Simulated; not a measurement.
Method: DFT PBEsol, scalar-relativistic, plane waves, PAW.

Settings: cutoff 420 eV, Γ-centred mesh 12×12×6 on the computed 6-atom cell, Gaussian smearing of 0.10 eV; no spin polarisation.

Structure with the computed forces (eV/Å) in the last three columns:

```xyz
6
Lattice="4.3659 -1.6788 -0.0578 4.3659 1.6788 -0.0578 -3.8496 0.0000 6.4494" Properties=species:S:1:pos:R:3:forces:R:3 pbc="T T T" pressure_GPa=11.79
P     1.1496    0.0000   -0.0334   -5.0370    0.0000    8.8280
P     3.7325    0.0000    6.3673    5.0370    0.0000   -8.8280
P     3.8085    0.0000    2.5056    0.0460    0.0000   -0.2880
P     1.0736    0.0000    3.8283   -0.0460    0.0000    0.2880
W     6.5855    0.0000    1.6540   -8.2140    0.0000    9.0830
W    -1.7034    0.0000    4.6799    8.2140    0.0000   -9.0830
```

Stress tensor (GPa, compression positive):

```
  9.65   0.00 -23.76
  0.00 -16.69   0.00
-23.76   0.00  42.42
```

Spin–orbit coupling is left out, which can shift energies with elements as heavy as these.

The PBEsol single point behind this (6 atoms in its input) took 34 s of wall time on one thread (processor not recorded). The program was a development build.
